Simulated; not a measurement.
Crystal: LuN.

```
Lu N
1.0
     0.00000    2.38300    2.38300
     2.38300    0.00000    2.38300
     2.38300    2.38300    0.00000
Lu N
1 1
Cartesian
  0.0000 0.0000 0.0000
  2.3830 2.3830 2.3830
```

* Program: an electronic-structure code
* Task: single point
* Functional: PBE
* Potentials or basis: all-electron LAPW, scalar-relativistic
* Cutoff: 307 eV (chosen from the basis error)
* Basis error allowed: 0.001 eV/atom
* k mesh: 10 × 10 × 10
* Occupations: fermi-dirac, width 0.05 eV
* Spin: no spin polarisation

On this cell: pressure -0.4 GPa; largest force zero by symmetry; band gap on the k mesh none (metal or under the smearing width).

The same run follows on a disturbed copy (atoms moved at random, drawn with an rms of 0.05 Å):

```
Lu N
1.0
     0.00000    2.38300    2.38300
     2.38300    0.00000    2.38300
     2.38300    2.38300    0.00000
Lu N
1 1
Cartesian
  -0.0014 -0.0113 -0.0440
  2.3729 2.3658 2.4205
```

Q: What does the disturbed cell give?

A: The energy (extrapolated to zero smearing) moves by +3.8 meV/atom; pressure -0.1 GPa; largest force 0.208 eV/Å; band gap on the k mesh none (metal or under the smearing width).

Forces on the atoms (eV/Å):
```
Lu  -0.018 -0.012  0.206
N    0.018  0.012 -0.206
```

Stress tensor (GPa, compression positive):
```
-0.61  0.00  0.02
 0.00 -0.62  0.01
 0.02  0.01  0.98
```

Timing: of two timed runs behind this (PBE single point; inputs of 2 atoms), the shorter took 7.8 s of wall time and the longer 1.9 min, on one thread of Intel Xeon 6975P-C (Granite Rapids). Launch command: `dft run input.yaml --threads 1 --pin off --max-ram 3072MiB --backend cpu --events-out ev --progress --plain --runs-dir out`. The hosts were shared, so the times are rough. The program was a development build.
